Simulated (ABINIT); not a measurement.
Crystal: NbC (Niobocarbide).

```xyz
2
Lattice="0.0000 2.2346 2.2346 2.2346 0.0000 2.2346 2.2346 2.2346 0.0000" Properties=species:S:1:pos:R:3 pbc="T T T"
Nb    0.0000    0.0000    0.0000
C     2.2346    2.2346    2.2346
```

Base run:

| Property | Result |
| --- | --- |
| Program | ABINIT 10.8.3 (patched build) |
| Functional | BLYP |
| Potentials or basis | JTH PAW PBE v2.0 |
| Cutoff | 517 eV |
| k mesh | 10 × 10 × 10 |
| Occupations | fermi-dirac, width 0.05 eV |
| Spin | no spin polarisation |

Its results: band gap on the k mesh none (metal or under the smearing width); pressure 13.4 GPa.

Question: After a change of settings the same cell gave: band gap on the k mesh none (metal or under the smearing width); pressure 4.5 GPa. Which change was it?
A. functional from BLYP to revPBE; spin from no spin polarisation to spin-orbit coupling, no magnetisation
B. functional from BLYP to SOGGA; spin from no spin polarisation to spin-orbit coupling, no magnetisation
C. functional from BLYP to BP86
D. functional from BLYP to PBEsol; k mesh from 10 × 10 × 10 to 4 × 4 × 4

Answer: C.

Caveats: the PAW data sets were made with another functional, which shifts forces and pressure a little.

Run times: 12 timed runs behind this (inputs of 2 atoms) took 7.9 s to 2.5 min of wall time each (median 66 s), on one thread of Arm Neoverse V1 or Arm Neoverse V2. Of these: PBEsol single point, 7.9 s; PBEsol band structure with spin-orbit coupling, 2.1 min. The times give a sense of scale, and aren't a controlled comparison. The hosts were shared with other jobs, which can slow a run.
